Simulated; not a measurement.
SrTe:

```
Te Sr
1.0
     4.08792    0.00000    0.00000
     0.00000    4.08792    0.00000
     0.00000    0.00000    4.08792
Te Sr
1 1
Direct
  0.50000 0.50000 0.50000
  0.00000 0.00000 0.00000
```

The cell comes from a database or a generator and needn't be the stable form of this composition.

Base run:

* Program: an electronic-structure code
* Functional: LDA
* Potentials or basis: all-electron LAPW, scalar-relativistic
* Cutoff: 120 eV (chosen from the basis error)
* Basis error allowed: 0.001 eV/atom
* k mesh: 7 × 7 × 7
* Occupations: gaussian, width 0.05 eV
* Spin: no spin polarisation

Its results: band gap on the k mesh 0.76 eV, direct; pressure -3.2 GPa.

Question: The run is repeated on the same cell with these changes: functional from LDA to RPBE. What comes out?

Answer: Band gap on the k mesh 0.98 eV, direct; pressure 1.4 GPa.

RPBE binds less tightly than LDA, so the same cell stands under more pressure.

Caveats: spin-orbit coupling is left out, which moves the levels of the heavy elements; an odd mesh through Γ misses points on the zone boundary, where band edges often lie.

Run times: of two timed runs behind this (inputs of 2 atoms), the shorter needed 5.4 s of wall time and the longer 5.8 s, on one thread of Intel Xeon at 2.7 GHz. For example: RPBE single point, 5.4 s. The hosts were shared with other jobs. The program was a development build.
